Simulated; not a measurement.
FeSi2 (Linzhiite):

```
Fe Si
1.0
     2.68400    0.00000    0.00000
     0.00000    2.68400    0.00000
     0.00000    0.00000    5.12800
Fe Si
1 2
Direct
  0.00000 0.00000 0.00000
  0.50000 0.50000 0.73000
  0.50000 0.50000 0.27000
```

Base run:

```yaml
Program: an electronic-structure code
Functional: PBE
Potentials_or_basis: built-in PAW
Cutoff: "420 eV (not typed: the program's choice for these potentials)"
k_mesh: 8 × 8 × 5
Occupations: fermi-dirac, width 0.05 eV
Spin: collinear spin, ferromagnetic start
Starting_moments: "[2.2, 0.0, 0.0] μB"
Fixed_moment: 2.2 μB
```

Its results: pressure 18.3 GPa; site moments Fe +1.81; Si +0.07 μB; largest force 1.152 eV/Å.

The run is repeated on the same cell with these changes: fixed moment from 2.2 μB to 3.8 μB; moments at the start from [2.2, 0.0, 0.0] to [3.8, 0.0, 0.0]. What comes out?

Pressure 38.5 GPa; site moments Fe +2.66; Si +0.23 μB; largest force 2.582 eV/Å.

Caveats: the total moment is fixed, so each spin has its own Fermi level; forces of over 1 eV/Å show positions far from the minimum, so gaps and moduli don't describe the material at rest; the thresholds are loose for stress; the pressure on the cell as given is tens of GPa (some runs).

Of two timed runs behind this (PBE single point; inputs of 3 atoms), the shorter took 2.1 s of wall time and the longer 2.5 s, on 2 threads of Arm Neoverse V2. Launch command: `dft run input.yaml --threads 2 --pin off --max-ram 5632MiB --backend cpu --events-out ev --progress --plain --runs-dir out`. The hosts were shared, so the times are rough. The program was a development build.
